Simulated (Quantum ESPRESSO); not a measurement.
# SiC (Moissanite 3C): from the cell to the phonon bands

How does SiC (Moissanite 3C) vibrate, and is this structure a minimum?

Main program and level: Quantum ESPRESSO 7.5; DFT PBE, scalar-relativistic, plane waves, PseudoDojo norm-conserving pseudopotentials.

Experimental background.

“On melting of silicon carbide under pressure” (2012, arxiv:1210.3244) quotes from earlier work for SiC, 3C polytype (zincblende) (single crystals from silicon oxide and carbon black reaction at 2800 K, annealed in air): lattice constant a (a of cubic 3C-SiC starting crystals) 4.357 Å [Starting-material characterisation; no method, uncertainty or temperature given].

“Insight into the structural, elastic and electronic properties of a new orthorhombic 6O-SiC polytype” (2020, pmc:7200658) quotes from earlier work for SiC, cubic 3C zincblende (literature value): band gap (indirect gap) 2.4 eV [literature value; measurement temperature and method not stated].

For SiC, 3C (beta, cubic zinc blende) (literature average; scatter up to 0.2), “Infrared properties of SiC particles” (1999, arxiv:astro-ph/9903031) quotes earlier work: ε∞ (high-frequency dielectric constant) 6.49 [average of published experimental values; polytype label garbled in the row, 3C inferred …].

“The effects of helium, strontium, and silver triple ions implanted into SiC” (2023, pmc:10585298) reports for SiC, zincblende 3C (polycrystalline, some 6H present), by Raman spectroscopy, 532 nm (un-implanted polycrystalline wafer, mainly 3C with some 6H): Raman mode (TO, upper component of the split transverse peak) about 794.3 cm⁻¹ [polycrystalline mixed 3C/6H wafer; TO peak is split, unlike ideal 3C].

“Optical properties of silicon carbide for astrophysical applications I. New laboratory infrared reflectance spectra and optical constants” (2008, arxiv:0803.1210) reports for SiC, 3C (zinc blende), by FTIR reflectance, classical dispersion analysis (high-purity CVD 3C-SiC wafer, 292 K): infrared mode (TO at Gamma) about 797.5 cm⁻¹ [TO position from reflectance band and dispersion fit; imperfect surface polish].

Most raw output is cut from this account.

## (1) Starting point

The structure is cubic, space group F-43m (No. 216). The conventional cell has a = 4.358 Å, b = 4.358 Å, c = 4.358 Å, α = 90.00°, β = 90.00°, γ = 90.00°. Nearest to Si lie 4 C at 1.89 Å. C has 4 Si at 1.89 Å nearest. Farther neighbours are not listed.

## (2) A probe with smearing

A cheap run with smearing and empty bands tells whether the crystal has a gap, which decides between fixed occupations and smearing later on.

probe.in reads:

```
&CONTROL
  calculation = 'scf'
  prefix      = 'x'
  outdir      = './tmp'
  pseudo_dir  = './pseudo'
  tprnfor     = .true.
  tstress     = .true.
  verbosity   = 'high'
/
&SYSTEM
  ibrav       = 2
  celldm(1)   = 8.23542645
  nat         = 2
  ntyp        = 2
  ecutwfc     = 90.0
  occupations = 'smearing'
  smearing    = 'gaussian'
  degauss     = 0.01
/
&ELECTRONS
  conv_thr         = 1.0d-07
  mixing_beta      = 0.7
  electron_maxstep = 100
/
ATOMIC_SPECIES
 Si     28.0850  Si.upf
 C      12.0110  C.upf
ATOMIC_POSITIONS crystal
 Si     0.000000000   0.000000000   0.000000000
 C      0.250000000   0.250000000   0.250000000
K_POINTS automatic
 8 8 8 0 0 0
```

Run with:

```console
OMP_NUM_THREADS=1 mpirun -n 4 pw.x -nk 4 -in probe.in > probe.out
```

Elapsed: 3.2 s, on 4 MPI ranks of Arm Neoverse V1, shared host; 11 s of CPU time.

Numbers from this step:

* volume per atom: 10.35 Å³
* pressure: 3.283 GPa
* gap on the k-mesh: 1.362 eV

A gap of 1.4 eV opens on this mesh, so the crystal is taken as an insulator; the start stands at 3.3 GPa.

## (3) Relaxing the cell and atoms

The relaxation runs at a cutoff a fifth above that of the response, since stress converges more slowly with the basis than frequencies do. Forces and stress are brought to rest with tight thresholds.

relax.in reads:

```
&CONTROL
  calculation   = 'vc-relax'
  prefix        = 'x'
  outdir        = './tmp'
  pseudo_dir    = './pseudo'
  tprnfor       = .true.
  tstress       = .true.
  forc_conv_thr = 2.0d-05
  etot_conv_thr = 1.0d-07
  nstep         = 40
/
&SYSTEM
  ibrav       = 2
  celldm(1)   = 8.23542645
  nat         = 2
  ntyp        = 2
  ecutwfc     = 108
  occupations = 'fixed'
  nbnd        = 6
/
&ELECTRONS
  conv_thr         = 1.0d-11
  mixing_beta      = 0.7
  electron_maxstep = 100
/
&IONS
/
&CELL
  press_conv_thr = 0.2
/
ATOMIC_SPECIES
 Si     28.0850  Si.upf
 C      12.0110  C.upf
ATOMIC_POSITIONS crystal
 Si     0.000000000   0.000000000   0.000000000
 C      0.250000000   0.250000000   0.250000000
K_POINTS automatic
 10 10 10 0 0 0
```

Run with:

```console
OMP_NUM_THREADS=1 mpirun -n 4 pw.x -nk 4 -in relax.in > relax.out
```

Elapsed: 23 s, on 4 MPI ranks; 93 s of CPU time.

Step by step:

```csv
step,energy less that of the first step (eV),largest force (eV/Å),pressure (GPa),volume (Å³)
1,0.0000,0.0000,3.27,20.69
2,-0.0031,0.0000,-0.34,21.04
3,-0.0032,0.0000,-0.01,21.01
4,-0.0032,0.0000,0.00,21.00
5,-0.0032,0.0000,0.00,21.00
```

```
conventional cell, symmetrised  before  after  change
                         a (Å)   4.358  4.380  +0.5 %
                         b (Å)   4.358  4.380  +0.5 %
                         c (Å)   4.358  4.380  +0.5 %
              volume (Å³/atom)   10.35  10.50  +1.5 %
```

The relaxed structure:

```cif
data_structure
_symmetry_space_group_name_H-M 'P 1'
_symmetry_Int_Tables_number 1
_cell_length_a 3.0970
_cell_length_b 3.0970
_cell_length_c 3.0970
_cell_angle_alpha 60.000
_cell_angle_beta 60.000
_cell_angle_gamma 60.000
_cell_volume 21.00
loop_
_atom_site_label
_atom_site_type_symbol
_atom_site_fract_x
_atom_site_fract_y
_atom_site_fract_z
_atom_site_occupancy
Si1 Si 0.00000 0.00000 0.00000 1
C2 C 0.25000 0.25000 0.25000 1
```

The last row of the table of steps is pw.x's closing run on a basis chosen anew for the final cell, so its energy can jump.

This step gave:

* volume per atom: 10.50 Å³
* pressure: 0 GPa
* gap on the k-mesh: 1.376 eV

The volume changes by +1.5 % from the cell with which this run began.

## (4) Self-consistent run for the response

The response is built on this ground state, so it is converged far tighter than an energy would need. With a gap, occupations are fixed, which also allows the response to an electric field.

scf.in reads:

```
&CONTROL
  calculation = 'scf'
  prefix      = 'x'
  outdir      = './tmp'
  pseudo_dir  = './pseudo'
  tprnfor     = .true.
  tstress     = .true.
/
&SYSTEM
  ibrav       = 2
  celldm(1)   = 8.27673518
  nat         = 2
  ntyp        = 2
  ecutwfc     = 90.0
  occupations = 'fixed'
  nbnd        = 6
/
&ELECTRONS
  conv_thr         = 1.0d-12
  mixing_beta      = 0.7
  electron_maxstep = 100
/
ATOMIC_SPECIES
 Si     28.0850  Si.upf
 C      12.0110  C.upf
ATOMIC_POSITIONS crystal
 Si     0.000000000   0.000000000   0.000000000
 C      0.250000000   0.250000000   0.250000000
K_POINTS automatic
 12 12 12 0 0 0
```

Run with:

```console
OMP_NUM_THREADS=1 mpirun -n 4 pw.x -nk 4 -in scf.in > scf.out
```

The job ended after 9.1 s (4 MPI ranks; 36 s of CPU time).

This step gave:

| Item | Value |
| --- | --- |
| pressure | 0.002 GPa |

The cell stands at 0.002 GPa, close enough for phonons.

## (5) Linear response on the mesh

Linear response treats each wavevector in the unit cell, with no supercell; the 4×4×4 mesh fixes the range of the force constants to be had.

ph.in reads:

```
phonons
&INPUTPH
  prefix = 'x'
  outdir = './tmp'
  fildyn = 'x.dyn'
  tr2_ph = 1.0d-18
  epsil  = .true.
  ldisp  = .true.
  nq1    = 4
  nq2    = 4
  nq3    = 4
/
```

Run with:

```console
OMP_NUM_THREADS=1 mpirun -n 4 ph.x -nk 4 -in ph.in > ph.out
```

Elapsed: 46 min, on 4 MPI ranks.

Read from the output:

```
miss of the charge sum rule                                        : 0.001380 e
largest acoustic frequency at the zone centre before the sum rule  : -1.36 cm⁻¹
highest optical zone-centre mode (no LO-TO term)                   : 777.0 cm⁻¹
lowest optical zone-centre mode                                    : 777.0 cm⁻¹
mean high-frequency dielectric constant                            : 6.965
largest Born charge in size (third of the trace)                   : 2.691 e
lowest mode on the q mesh (acoustic ones at the zone centre apart) : 195.1 cm⁻¹
```

Frequencies (cm⁻¹) at each irreducible wavevector; negative means imaginary. Frequencies by wavevector:

```
  q (fractions)  star  mode 1  mode 2  mode 3  mode 4  mode 5  mode 6
          0 0 0     1   -1.36   -1.36   -1.36     777     777     777
       0 0 0.25     8   195.1   195.1   396.5   762.5   762.5   898.2
       0 0 -0.5     4     259     259   600.5   750.2   750.2   815.5
    0 0.25 0.25     6   271.7   271.7   393.8   760.2   760.2   901.4
    0 0.25 -0.5    24   324.5   397.4   531.6   745.7   751.9   838.7
   0 0.25 -0.25    12   286.3   390.6   477.4   742.6   762.9   856.3
    0 -0.5 -0.5     3   361.1   361.1   621.9   744.4   744.4     805
0.25 -0.5 -0.25     6   394.4   454.7   525.8   719.2     755   835.7
```

Born charge (rows field, columns displacement), before the sum rule (e), principal values of the symmetric part by kind of site:

```csv
atom,atoms with these values,low,middle,high,mean
Si1,1,2.69,2.69,2.69,2.69
C2,1,-2.69,-2.69,-2.69,-2.69
```

In full for Si1:

```
2.69 0.00 0.00
0.00 2.69 0.00
0.00 0.00 2.69
```

High-frequency dielectric tensor:

```
6.96 0.00 0.00
0.00 6.96 0.00
0.00 0.00 6.96
```

The acoustic modes at Γ come out as far as 1.4 cm⁻¹ from zero, where they should vanish, a small numerical error; the Born charges miss their sum rule by 0.0014 e, which is good.

## (6) Force constants in real space

The dynamical matrices of the mesh are Fourier-transformed to force constants in real space, after the long-range dipole part is taken out.

q2r.in reads:

```
&INPUT
  fildyn = 'x.dyn'
  zasr   = 'crystal'
  flfrc  = 'x.fc'
/
```

Run with:

```console
q2r.x < q2r.in > q2r.out
```

Elapsed: 0.46 s, on 1 thread.

## (7) Interpolated phonon bands

From the force constants any wavevector is cheap; points of the mesh come back as solved, but for the sum rule and, in polar crystals, the LO-TO term at Γ; the rest is interpolation.

matdyn.in reads:

```
&INPUT
  asr              = 'crystal'
  flfrc            = 'x.fc'
  flfrq            = 'x.freq'
  flvec            = 'x.modes'
  q_in_band_form   = .true.
  q_in_cryst_coord = .true.
/
8
  0.0000000   0.0000000   0.0000000  12  ! GAMMA
  0.0000000   0.5000000   0.5000000  12  ! X
  0.0000000   0.6250000   0.3750000   1  ! U
 -0.3750000   0.3750000  -0.0000000  12  ! K
  0.0000000   0.0000000   0.0000000  12  ! GAMMA
  0.0000000   0.5000000  -0.0000000  12  ! L
 -0.2500000   0.5000000   0.2500000  12  ! W
  0.0000000   0.5000000   0.5000000   1  ! X
```

Run with:

```console
matdyn.x -in matdyn.in > matdyn.out
```

Elapsed: 0.47 s, on 1 thread.

Read from the output:

| Item | Value |
| --- | --- |
| lowest frequency on the path | 0 cm⁻¹ |

Matdyn.x, sum rule crystal. The phonon branches at the labelled points (cm⁻¹):

| point | branch 1 | branch 2 | branch 3 | branch 4 | branch 5 | branch 6 |
| --- | --- | --- | --- | --- | --- | --- |
| Γ | 0 | 0 | 0 | 777 | 777 | 945 |
| halfway | 272 | 272 | 394 | 760 | 760 | 901 |
| X | 361 | 361 | 622 | 744 | 744 | 805 |
| halfway | 359 | 389 | 603 | 739 | 743 | 816 |
| U | 349 | 436 | 556 | 734 | 739 | 837 |
| jump to K | 349 | 436 | 556 | 734 | 739 | 837 |
| halfway | 228 | 316 | 410 | 754 | 772 | 878 |
| Γ | 0 | 0 | 0 | 777 | 777 | 945 |
| halfway | 195 | 195 | 396 | 762 | 762 | 898 |
| L | 259 | 259 | 600 | 750 | 750 | 816 |
| halfway | 324 | 384 | 548 | 743 | 748 | 837 |
| W | 394 | 455 | 526 | 719 | 755 | 836 |
| halfway | 377 | 397 | 585 | 730 | 750 | 823 |
| X | 361 | 361 | 622 | 744 | 744 | 805 |

All branches are real along the path.

## (8) Density of states

Sums over the zone need many more wavevectors than were solved, so the interpolation is sampled on a dense mesh.

matdyn.in reads:

```
&INPUT
  asr    = 'crystal'
  flfrc  = 'x.fc'
  dos    = .true.
  fldos  = 'x.dos'
  nk1    = 18
  nk2    = 18
  nk3    = 18
  deltaE = 1.0
/
```

Run with:

```console
matdyn.x -in matdyn.in > matdyn.out
```

Run time: 12 s. Hardware: 1 thread.

Read from the output:

```
share of modes beyond 3i cm⁻¹ on the dense interpolated mesh : 0
zero-point energy per atom                                   : 108.4 meV
heat capacity at 300 K                                       : 13.75 J/(mol atoms K)
vibrational entropy at 300 K                                 : 8.691 J/(mol atoms K)
```

The phonon density of states has structure finer than the step of the table below, so its rows give means over 25 cm⁻¹, whole bins alone (the curve runs from 0 to 942 cm⁻¹). Peaks (cm⁻¹: height): total 360.0: 0.0154, 750.0: 0.106, 840.0: 0.0395; C 750.0: 0.0869, 840.0: 0.036; Si 360.0: 0.0129, 528.0: 0.0126, 750.0: 0.0186, 840.0: 0.00353.

Tetrahedra. Table of phonon density of states by wavenumber; means over each step; values in 1/cm⁻¹/cell:

```csv
wavenumber (cm⁻¹),total,C,Si
25,1.3e-5,1.8e-6,8.4e-6
50,7.1e-5,2.2e-5,5.1e-5
75,2.1e-4,6.5e-5,1.5e-4
100,4.3e-4,1.3e-4,3.1e-4
125,6.9e-4,2.0e-4,4.9e-4
150,0.00109,3.1e-4,7.9e-4
175,0.00159,4.4e-4,0.00115
200,0.00230,6.2e-4,0.00169
225,0.00340,8.8e-4,0.00252
250,0.00562,0.00140,0.00423
275,0.00875,0.00207,0.00668
300,0.00984,0.00215,0.00769
325,0.0112,0.00223,0.00902
350,0.0136,0.00237,0.0112
375,0.0109,0.00169,0.00925
400,0.00753,0.00113,0.00640
425,0.00757,0.00103,0.00654
450,0.00423,6.7e-4,0.00356
475,0.00294,5.5e-4,0.00239
500,0.00460,6.7e-4,0.00393
525,0.0104,7.8e-4,0.00962
550,0.00808,4.6e-4,0.00762
575,0.00358,1.6e-4,0.00342
600,0.00114,3.7e-5,0.00110
625,6.9e-5,1.1e-6,6.6e-5
650,0,0,0
675,0,0,0
700,0,0,0
725,0.00671,0.00620,5.1e-4
750,0.0595,0.0487,0.0108
775,0.0139,0.0104,0.00343
800,1.7e-4,1.7e-4,5.2e-6
825,0.0103,0.00958,7.6e-4
850,0.0186,0.0165,0.00208
875,0.00553,0.00442,0.00111
900,0.00337,0.00253,8.4e-4
925,0.00186,0.00134,5.2e-4
```

Harmonic thermodynamic functions per atom, summed over the density of states scaled to three modes an atom; melting is ignored. Thermodynamic functions:

```
T (K)  F_vib (meV/atom)  S (J/mol-atom/K)  C_V (J/mol-atom/K)
    0             108.4                 0                   0
   50             108.4             0.069               0.255
  100             108.2             0.756               2.274
  200             105.8             4.203               8.452
  300             99.16             8.691               13.75
  400             87.81             13.17               17.29
  500             71.99             17.29               19.51
  600             52.13             20.98               20.94
  700             28.64             24.28               21.89
  800              1.91             27.25               22.55
  900            -27.74             29.93               23.02
 1000            -60.06             32.38               23.36
```

At 300 K the heat capacity has reached 55 % of the Dulong-Petit value.

## (9) Modes with the sum rule

A rigid shift of the crystal must cost nothing, but grids and finite bases break this; the acoustic sum rule is imposed before the matrix is diagonalised again. With Born charges the intensities follow, and the static dielectric tensor.

dynmat.in reads:

```
&INPUT
  fildyn = 'x.dyn1'
  asr    = 'simple'
  fileig = 'dynmat.eig'
  lperm  = .true.
/
```

Run with:

```console
dynmat.x -in dynmat.in > dynmat.out
```

The job ended after 0.45 s (1 thread).

Numbers from this step:

```yaml
mean_static_dielectric_constant: 10.30
```

Unit eigenvectors of the mass-weighted matrix after the sum rule; no LO-TO term. The modes at Γ (shares of kinetic energy by element, %):

```csv
mode,frequency (cm⁻¹),symmetry,Si %,C %
1,0.0,acoustic,70,30
2,0.0,acoustic,70,30
3,0.0,acoustic,70,30
4,777.0,T2,30,70
5,777.0,T2,30,70
6,777.0,T2,30,70
```

Displacements in mode 5 (777.0 cm⁻¹), the largest set to 1:
```
Si1  0.00  0.00 -0.43
C2   0.00  0.00  1.00
```

Degenerate modes summed, no LO-TO term. Lines of the infrared spectrum (strongest = 100):

```
position (cm⁻¹)  lines merged  label  IR intensity, relative
            777             3     T2                     100
```

Static dielectric tensor (ions relaxed, fixed cell):

```
10.30  0.00  0.00
 0.00 10.30  0.00
 0.00  0.00 10.30
```

The rule moves no optical mode by more than 0.1 cm⁻¹.

## (10) A frozen mode

The atoms are moved along one mode, by 0.015 Å at most in any Cartesian component, and the restoring forces give its frequency without the response code: a check of the response kernel of this functional.

frozen.in reads:

```
&CONTROL
  calculation = 'scf'
  prefix      = 'x'
  outdir      = './tmp'
  pseudo_dir  = './pseudo'
  tprnfor     = .true.
/
&SYSTEM
  ibrav       = 2
  celldm(1)   = 8.27673518
  nat         = 2
  ntyp        = 2
  ecutwfc     = 90.0
  occupations = 'fixed'
  nbnd        = 6
/
&ELECTRONS
  conv_thr         = 1.0d-11
  mixing_beta      = 0.7
  electron_maxstep = 100
/
ATOMIC_SPECIES
 Si     28.0850  Si.upf
 C      12.0110  C.upf
ATOMIC_POSITIONS crystal
 Si     0.001464655  -0.001464655   0.001464655
 C      0.246575233   0.253424767   0.246575233
K_POINTS automatic
 12 12 12 0 0 0
```

Run with:

```console
OMP_NUM_THREADS=1 mpirun -n 4 pw.x -nk 4 -in frozen.in > frozen.out
```

Elapsed: 20 s, on 4 MPI ranks; 80 s of CPU time.

Numbers from this step:

* gap on the k-mesh: 1.275 eV
* frequency from the forces: 776.8 cm⁻¹
* frequency from linear response: 777 cm⁻¹

The forces give 776.8 cm⁻¹ against 777.0 cm⁻¹ from linear response after the sum rule.

## (11) Sum rules set otherwise: a sum rule for molecules or wires on a crystal

This rule also removes rotations, which suits wires and not a crystal; it is tried to see the harm.

dynmat.in reads:

```
&INPUT
  fildyn = 'x.dyn1'
  asr    = 'one-dim'
  fileig = 'dynmat.eig'
  lperm  = .true.
/
```

Run with:

```console
dynmat.x -in dynmat.in > dynmat.out
```

Run time: 0.45 s. Hardware: 1 thread.

The run ended normally, but on settings that are not sound.

The fault: a sum rule for molecules or wires on a crystal; 1 optical mode is projected out to zero frequency, as if it were a rotation, and the static dielectric tensor is spoilt.

For a crystal the rule has to be 'simple' or 'crystal'.

Zone-centre frequencies as printed; negative means imaginary. Modes:

| mode | frequency (cm⁻¹) |
| --- | --- |
| 1 | 0 |
| 2 | 0 |
| 3 | 0 |
| 4 | 0 |
| 5 | 777 |
| 6 | 777 |

## (12) Sum rules set otherwise (asr no)

Without the rule the raw error of the acoustic modes shows.

dynmat.in reads:

```
&INPUT
  fildyn = 'x.dyn1'
  asr    = 'no'
  fileig = 'dynmat.eig'
  lperm  = .true.
/
```

Run with:

```console
dynmat.x -in dynmat.in > dynmat.out
```

It took 0.44 s on 1 thread.

Zone-centre frequencies as printed; negative means imaginary. Modes:

| mode | frequency (cm⁻¹) |
| --- | --- |
| 1 | -1.36 |
| 2 | -1.36 |
| 3 | -1.36 |
| 4 | 777 |
| 5 | 777 |
| 6 | 777 |

Against the first rule no mode moves by more than 1.4 cm⁻¹.

## (13) Modes along a direction of q (1 0 0)

A longitudinal polar mode sets up a macroscopic field that stiffens it; the term hangs on the direction from which q goes to zero.

dynmat.in reads:

```
&INPUT
  fildyn = 'x.dyn1'
  asr    = 'simple'
  fileig = 'dynmat.eig'
  q(1)   = 1.0
  q(2)   = 0.0
  q(3)   = 0.0
/
```

Run with:

```console
dynmat.x -in dynmat.in > dynmat.out
```

Elapsed: 0.44 s, on 1 thread.

Numbers from this step:

| Item | Value |
| --- | --- |
| highest mode moved by the LO-TO term | 945 cm⁻¹ |

Zone-centre frequencies as printed; negative means imaginary. Modes:

```
mode  frequency (cm⁻¹)
   1                 0
   2                 0
   3                 0
   4               777
   5               777
   6               945
```

The field moves one mode, from 777 to 945 cm⁻¹; the others stay.

## (14) The dispersion under another sum rule (asr all)

The sum rule corrects the force constants themselves, so it can shift branches at any wavevector, low ones most.

matdyn.in reads:

```
&INPUT
  asr              = 'all'
  flfrc            = 'x.fc'
  flfrq            = 'x.freq'
  flvec            = 'x.modes'
  q_in_band_form   = .true.
  q_in_cryst_coord = .true.
/
8
  0.0000000   0.0000000   0.0000000   8  ! GAMMA
  0.0000000   0.5000000   0.5000000   8  ! X
  0.0000000   0.6250000   0.3750000   1  ! U
 -0.3750000   0.3750000  -0.0000000   8  ! K
  0.0000000   0.0000000   0.0000000   8  ! GAMMA
  0.0000000   0.5000000  -0.0000000   8  ! L
 -0.2500000   0.5000000   0.2500000   8  ! W
  0.0000000   0.5000000   0.5000000   1  ! X
```

Run with:

```console
matdyn.x -in matdyn.in > matdyn.out
```

Run time: 0.47 s. Hardware: 1 thread.

At the labelled points the branches move by no more than 0.1 cm⁻¹. The log warns that this rule wants the long-range part of the force constants stored apart (write_lr, read_lr) in a polar crystal, which was not done.

(Continued in part 2 of 2.)

[Host names and launcher messages were left out of these logs when they were recorded.]

[Logs are printed without paths, hosts, clocks, repeated set-up lines and the standing remarks that a program may print on its own settings, such as how far it seeks lower states.]

[Hosts, paths, dates, database ids (printed as entryN), source tags and the programs' standing remarks are cut or masked in the printed files.]
